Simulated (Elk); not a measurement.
# Tc (P6_3/mmc) in Elk: further runs

Runs on Tc. Level: TB-mBJ. Tasks: band structure.

Program: Elk 11.2.3 (patched build). These are calculated values, not measurements. Logs are shortened: lines on timing, memory, paths and dates and some standing lists are left out, and cuts for length are marked.

## Step 1: Starting point

It takes space group P6_3/mmc (No. 194, hexagonal). Conventional cell: a = 2.740 Å, b = 2.740 Å, c = 4.398 Å, α = 90.00°, β = 90.00°, γ = 120.00°. Around Tc (site symmetry -6m2) lie 12 Tc at 2.71 to 2.74 Å.

## Step 2: Band structure, TB-mBJ

Contents of elk.in:

```
tasks
  0
  21

xctype
  100 208 12

rgkmax
  8.0

gmaxvr
  14.0

lmaxapw
  9

lmaxo
  8

nrmtscf
  1.5

nempty
  8

epsengy
  1e-05

maxscl
  80

stype
  3

swidth
  0.001837466

metagga
  .true.

plot1d
  8 80
  0.0 0.0 0.0
  0.5 0.0 0.0
  0.3333333333 0.3333333333 0.0
  0.0 0.0 0.0
  0.0 0.0 0.5
  0.5 0.0 0.5
  0.3333333333 0.3333333333 0.5
  0.0 0.0 0.5

sppath
  './'

avec
  5.17784958147 0.00000000000 0.00000000000
  -2.58892479074 4.48414927459 0.00000000000
  0.00000000000 0.00000000000 8.31101549610

atoms
  1
  'Tc.in'
  2
  0.6666666667 0.3333333333 0.7500000000   0.000 0.000 0.000
  0.3333333333 0.6666666667 0.2500000000   0.000 0.000 0.000

ngridk
  11 11 6
```

Contents of Tc.in:

```
 'Tc'                                       : spsymb
 'technetium'                               : spname
  -43.0000                                  : spzn
   178643.0716                              : spmass
  0.304997E-06    2.4500    44.9849    600    : rminsp, rmt, rmaxsp, nrmt
  15                                        : nstsp
   1   0   1   2.00000  T                   : nsp, lsp, ksp, occsp, spcore
   2   0   1   2.00000  T
   2   1   1   2.00000  T
   2   1   2   4.00000  T
   3   0   1   2.00000  T
   3   1   1   2.00000  T
   3   1   2   4.00000  T
   3   2   2   4.00000  T
   3   2   3   6.00000  T
   4   0   1   2.00000  F
   4   1   1   2.00000  F
   4   1   2   4.00000  F
   4   2   2   4.00000  F
   4   2   3   2.00000  F
   5   0   1   1.00000  F
   1                                        : apword
    0.1500   0  F                           : apwe0, apwdm, apwve
   0                                        : nlx
   6                                        : nlorb
   0   2                                    : lorbl, lorbord
    0.1500   0  F                           : lorbe0, lorbdm, lorbve
    0.1500   1  F
   1   2                                    : lorbl, lorbord
    0.1500   0  F                           : lorbe0, lorbdm, lorbve
    0.1500   1  F
   2   2                                    : lorbl, lorbord
    0.1500   0  F                           : lorbe0, lorbdm, lorbve
    0.1500   1  F
   0   2                                    : lorbl, lorbord
    0.1500   0  F                           : lorbe0, lorbdm, lorbve
   -2.5825   0  T
   1   2                                    : lorbl, lorbord
    0.1500   0  F                           : lorbe0, lorbdm, lorbve
   -1.5257   0  T
   2   2                                    : lorbl, lorbord
    0.1500   0  F                           : lorbe0, lorbdm, lorbve
   -0.1656   0  T
```

Potentials or basis: APW+lo.

Command:

```
$ OMP_NUM_THREADS=4 elk
```

INFO.OUT:

```text
┌─────────────────────────┐
│ Elk code version 11.2.3 │
└─────────────────────────┘

All units are atomic (Hartree, Bohr, etc.)

┌─────────────────────────────────────────────────┐
│ Ground-state run starting from atomic densities │
└─────────────────────────────────────────────────┘

Lattice vectors :
   5.177849581       0.000000000       0.000000000
  -2.588924791       4.484149275       0.000000000
   0.000000000       0.000000000       8.311015496

Reciprocal lattice vectors :
   1.213473897      0.7005994808      -0.000000000
   0.000000000       1.401198962       0.000000000
   0.000000000      -0.000000000      0.7560069296

Unit cell volume      :    192.9672392
Brillouin zone volume :    1.285452466

Muffin-tin inner radius fraction :   0.1000000000E-01

Nuclei treated as point charges

Species : 1 (Tc)
 parameters loaded from : Tc.in
 name : technetium
 nuclear charge    :   -43.00000000
 electronic charge :    43.00000000
 atomic mass :    178643.0716
 muffin-tin radius :    2.450000000
 number of radial points in muffin-tin :   1797
 inner part over the whole radius :   0.9948413318E-02
 number on inner part of muffin-tin    :   1184
 approximate nuclear radius :   0.8398520868E-04
 number of mesh points to nuclear radius :    430
 atomic positions (lattice), magnetic fields (Cartesian) :
  1 :   0.16666667  0.33333333  0.25000000    0.00000000  0.00000000  0.00000000
  2 :  -0.16666667 -0.33333333 -0.25000000    0.00000000  0.00000000  0.00000000

Total number of atoms per unit cell :    2
Total muffin-tin volume :    123.2017447
 ratio of muffin-tin to unit cell volume :   0.6384593840

Spin treatment :
 spin-unpolarised

Number of Bravais lattice symmetries :   24
Number of crystal symmetries         :   24
Crystal has inversion symmetry
Real symmetric eigensolver will be used

k-point grid :     11    11     6
k-point offset :    0.000000000       0.000000000       0.000000000
k-point set is reduced with full crystal symmetry group
Total number of k-points :       64

Muffin-tin radius times maximum |G+k| :    8.000000000
 using average radius
Maximum |G+k| for APW functions       :    3.265306122
Maximum (1/2)|G+k|²                   :    5.331112037
Maximum |G| for potential and density :    16.00000000
Constant for pseudocharge density :   10
 order of it for each species :   17
 order of it for pair densities of each species (exact exchange by exxq0 0: 19) :   13
Radial integration step length :    1

G-vector grid sizes :     27    27    45
Number of G-vectors :    13321

[... 54 lines left out ...]
 Madelung                    :     -10687.299726126
 xc potential                :     -953.71288726413
 exchange                    :      0.0000000000000
 correlation                 :      0.0000000000000
 electron entropic           :    -0.20291898381391E-02
 total energy                :     -8296.7951860081
[... 9 lines left out ...]
Charges :
 core                        :    56.00000000
 valence                     :    30.00000000
 interstitial                :   0.6900907563
 muffin-tins (core leakage)
  species : 1 (Tc)
   atom 1                    :    42.65495462     ( -0.1126444715E-08)
   atom 2                    :    42.65495462     ( -0.1126444715E-08)
 total in muffin-tins        :    85.30990924
 total calculated charge     :    85.99939961
 total charge                :    86.00000000
 error                       :   0.6003929415E-03

Tran-Blaha '09 constant c :    1.582948825

┌─────────────────┐
│ Loop number : 2 │
└─────────────────┘

Energies :
 Fermi                       :    -0.61981015824479
 sum of occupied eigenvalues :     -5442.8732591495
 electron kinetic            :      9111.9933358440
 core electron kinetic       :      8810.7861923525
 Coulomb                     :     -17567.090562680
 Coulomb potential           :     -13768.978098771
 nuclear-nuclear             :     -1164.2699181437
 electron-nuclear            :     -19074.810968534
 Madelung                    :     -10682.601513295
 xc potential                :     -785.88849622290
 exchange                    :      0.0000000000000
 correlation                 :      0.0000000000000
 electron entropic           :    -0.19851252111855E-02
 total energy                :     -8455.0992119613
[... 9 lines left out ...]
Charges :
 core                        :    56.00000000
 valence                     :    30.00000000
 interstitial                :   0.7107907808
 muffin-tins (core leakage)
  species : 1 (Tc)
   atom 1                    :    42.64460461     (  0.2025934975E-09)
   atom 2                    :    42.64460461     (  0.2025934975E-09)
 total in muffin-tins        :    85.28920922
 total calculated charge     :    85.99939202
 total charge                :    86.00000000
 error                       :   0.6079776123E-03

Tran-Blaha '09 constant c :    1.576447706

RMS change in Kohn-Sham potential (target) :    993.7459075     (   1000000.000    )
Absolute change in total energy (target)   :    158.3040260     (  0.1000000000E-05)

[... 55 loops left out; their totals and residuals stand in TOTENERGY.OUT and RMSDVS.OUT ...]

┌──────────────────┐
│ Loop number : 58 │
└──────────────────┘

Energies :
 Fermi                       :     0.48928558503958
 sum of occupied eigenvalues :     -5105.4695939707
 electron kinetic            :      8910.5198876819
 core electron kinetic       :      8689.6224988275
 Coulomb                     :     -17225.946988810
 Coulomb potential           :     -13667.251890831
 nuclear-nuclear             :     -1164.2699181437
 electron-nuclear            :     -18493.020688714
 Madelung                    :     -10392.321043395
 xc potential                :     -348.73759082169
 exchange                    :      0.0000000000000
 correlation                 :      0.0000000000000
 electron entropic           :    -0.69789811101895E-03
 total energy                :     -8315.4277990266
[... 9 lines left out ...]
Charges :
 core                        :    56.00000000
 valence                     :    30.00000000
 interstitial                :    2.992258067
 muffin-tins (core leakage)
  species : 1 (Tc)
   atom 1                    :    41.50387097     (  0.3024129747E-06)
   atom 2                    :    41.50387097     (  0.3024129747E-06)
 total in muffin-tins        :    83.00774193
 total calculated charge     :    85.99934795
 total charge                :    86.00000000
 error                       :   0.6520513758E-03

Tran-Blaha '09 constant c :    1.191681144

RMS change in Kohn-Sham potential (target) :   0.1463942230E-01 (   1000000.000    )
Absolute change in total energy (target)   :   0.1724456524E-06 (  0.1000000000E-05)

Convergence targets achieved

┌──────────────────┐
│ Loop number : 59 │
└──────────────────┘

Energies :
 Fermi                       :     0.48928556744184
 sum of occupied eigenvalues :     -5105.4695955996
 electron kinetic            :      8910.5198847807
 core electron kinetic       :      8689.6224963758
 Coulomb                     :     -17225.946988154
 Coulomb potential           :     -13667.251890195
 nuclear-nuclear             :     -1164.2699181437
 electron-nuclear            :     -18493.020688025
 Madelung                    :     -10392.321043057
 xc potential                :     -348.73759018491
 exchange                    :      0.0000000000000
 correlation                 :      0.0000000000000
 electron entropic           :    -0.69789811804866E-03
 total energy                :     -8315.4278012717
[... 9 lines left out ...]
Charges :
 core                        :    56.00000000
 valence                     :    30.00000000
 interstitial                :    2.992258077
 muffin-tins (core leakage)
  species : 1 (Tc)
   atom 1                    :    41.50387096     (  0.3024123387E-06)
   atom 2                    :    41.50387096     (  0.3024123387E-06)
 total in muffin-tins        :    83.00774192
 total calculated charge     :    85.99934795
 total charge                :    86.00000000
 error                       :   0.6520513703E-03

Tran-Blaha '09 constant c :    1.191681143

┌──────────────────────────────┐
│ Self-consistent loop stopped │
└──────────────────────────────┘

Wrote STATE.OUT
```

Run time: 2.6 min. Hardware: 4 threads of AMD EPYC 9R45 (Zen 5), shared host; peak memory 0.3 GiB.

What came out:

```yaml
Band_gap_along_the_path: none (metal or under the smearing width)
Density_of_states_at_the_Fermi_level: 2.36 states/eV per cell
```

Levels at the corners of the path, in eV from the Fermi level:
| point | band 14 | band 15 | band 16 | band 17 | band 18 | band 19 |
| --- | --- | --- | --- | --- | --- | --- |
| Γ | -0.90 | -0.90 | -0.20 | -0.20 | 2.17 | 2.42 |
| M | -0.66 | -0.52 | 2.77 | 3.14 | 3.17 | 5.34 |
| K | -1.84 | -0.05 | 2.16 | 2.16 | 2.56 | 8.25 |
| Γ | -0.90 | -0.90 | -0.20 | -0.20 | 2.17 | 2.42 |
| A | -1.71 | -1.71 | -1.71 | 1.74 | 1.74 | 1.74 |
| L | 0.09 | 1.58 | 1.58 | 3.01 | 3.01 | 4.57 |
| H | -1.68 | -0.15 | -0.15 | 2.47 | 2.47 | 9.71 |
| A | -1.71 | -1.71 | -1.71 | 1.74 | 1.74 | 1.74 |

Caveat: this is a model potential without an energy functional, so only levels have meaning.

## Step 3: Band structure, TB-mBJ, spin-orbit coupling, no magnetisation

Edit elk.in of step 2 so:

```diff
@@ -23,3 +23,3 @@
 nempty
-  8
+  12
 
@@ -36,2 +36,8 @@
   0.001837466
+
+spinorb
+  .true.
+
+cmagz
+  .true.
```

Tc.in is that of step 2.

Potentials or basis: APW+lo.

Command:

```
$ OMP_NUM_THREADS=4 elk
```

Run time: 13 min. Hardware: 4 threads of AMD EPYC 9R45 (Zen 5), shared host; peak memory 0.78 GiB.

The run converged. Its results:

| Quantity | Value |
| --- | --- |
| Band gap along the path | none (metal or under the smearing width) |
| Density of states at the Fermi level | 2.38 states/eV per cell |

Levels at the corners of the path, in eV from the Fermi level:
| point | band 30 | band 31 | band 32 | band 33 | band 34 | band 35 |
| --- | --- | --- | --- | --- | --- | --- |
| Γ | -0.79 | -0.25 | -0.25 | -0.13 | -0.13 | 2.17 |
| M | -0.52 | 2.76 | 2.76 | 3.07 | 3.07 | 3.23 |
| K | -0.05 | 2.10 | 2.10 | 2.21 | 2.21 | 2.55 |
| Γ | -0.79 | -0.25 | -0.25 | -0.13 | -0.13 | 2.17 |
| A | -1.63 | -1.63 | -1.63 | 1.70 | 1.70 | 1.70 |
| L | 1.58 | 1.58 | 1.58 | 3.00 | 3.00 | 3.00 |
| H | -0.24 | -0.07 | -0.07 | 2.45 | 2.45 | 2.49 |
| A | -1.63 | -1.63 | -1.63 | 1.70 | 1.70 | 1.70 |

Caveat: this is a model potential without an energy functional, so only levels have meaning; spin-orbit coupling enters by a second variation, which tends to give splittings of heavy p shells too low and no reliable volumes.
